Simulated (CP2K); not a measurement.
Runs of CP2K 2026.2 on PaAs2. Symmetry: P4/nmm, No. 129, tetragonal system. Conventional cell: a = 3.968 Å, b = 3.968 Å, c = 8.127 Å, α = 90.00°, β = 90.00°, γ = 90.00°. Pa (site symmetry 4mm) is surrounded by 8 As at 2.86 to 2.93 Å. As (site symmetry -4m2) is surrounded by 4 As at 2.81 Å and 4 Pa at 2.93 Å. As (site symmetry 4mm) has 4 Pa at 2.86 Å as nearest neighbours. 

```csv
task,level,potentials or basis,U,cell,k mesh,smearing,EPS_DEFAULT,NGRIDS,ADDED_MOS,CUTOFF of the grids,cutoff radius of the dispersion sum (A),other keys,gap on the mesh (eV),pressure (GPa),largest force (eV/Å)
single point,BLYP+D3,"GTH_POTENTIALS Pa GTH-PBE-q13, As GTH-BLYP-q5; TZVP-MOLOPT-SR-GTH, TZVP-MOLOPT-PBE-GTH basis",-,cell strained at random at fixed volume; conventional cell,5 × 5 × 3,methfessel-paxton 0.2 eV,1.0E-11,4,[16],450 Ry,20,eps_default = 1.0E-11; added_mos = [16],none,7.6,1.52
single point,PBE,"GTH_POTENTIALS Pa GTH-PBE-q13; POTENTIAL_UZH As GTH-PBE-q5; TZVP-MOLOPT-SR-GTH, TZVP-MOLOPT-PBE-GTH basis",-,as given,7 × 7 × 4,fermi-dirac 0.05 eV,1.0E-10,4,[28],450 Ry,-,-,none,6.8,(b)
band structure,SCAN+D4+U,GTH_POTENTIALS Pa GTH-PBE-q13; POTENTIAL_UZH As GTH-SCAN-q5; DZVP-MOLOPT-SR-GTH basis,Pa f U = 6 eV,as given,5 × 5 × 3,fermi-dirac 0.01 eV,1.0E-9,5,[28],675 Ry,20,-,none,-,1.73
single point,PBE,"GTH_POTENTIALS Pa GTH-PBE-q13; POTENTIAL_UZH As GTH-PBE-q5; TZVP-MOLOPT-SR-GTH, TZVP-MOLOPT-PBE-GTH basis",-,"atoms moved at random, drawn with an rms of 0.05 Å",7 × 7 × 4,fermi-dirac 0.05 eV,1.0E-10,4,[28],450 Ry,-,-,none,7.3,1.62
single point,PBEsol,"GTH_POTENTIALS Pa GTH-PBE-q13, As GTH-PBE-q5; DZVP-MOLOPT-SR-GTH basis",-,as given,5 × 5 × 3,fermi-dirac 0.1 eV,1.0E-10,4,[28],450 Ry,-,-,none,4.0,(a)
```

Alike in all rows: no spin polarisation.

Estimate the missing entries.

(a) 1.25; (b) 1.31.

Caveats: spin-orbit coupling is left out, which moves the levels of the heavy elements; the basis of atomic orbitals isn't converged, which shifts pressures, moduli and gaps; the potentials were made for another functional, which shifts forces and pressure (some runs); pairwise dispersion overbinds metals, which lowers pressure and volume (some runs); forces of over 1 eV/Å show positions far from the minimum, so gaps and moduli don't describe the material at rest (some runs); this program's U acts on Mulliken populations of all basis functions of the shell, so it isn't the U of plane-wave codes (some runs); energies scatter by some meV and the pressure isn't listed (some runs).

A k mesh can miss the band edges, and the runs leave out spin-orbit coupling on As, Pa.

A gap of «none» marks a metal or a gap under the smearing width.

Wall time of the runs with 6 atoms in the input: PBEsol single point, 91 s; PBE single point (2 runs), 3.4 to 4.5 min each; BLYP+D3 single point, 4.2 min; SCAN+D4+U band structure, 5.5 min. They ran on 2 threads of Arm Neoverse V1 or Arm Neoverse V2. Launch command of the longest: `OMP_NUM_THREADS=2 cp2k.psmp -i paas2_bands.inp -o paas2_bands.out`. The times give a sense of scale, and aren't a controlled comparison. The hosts were shared, so the times are rough.
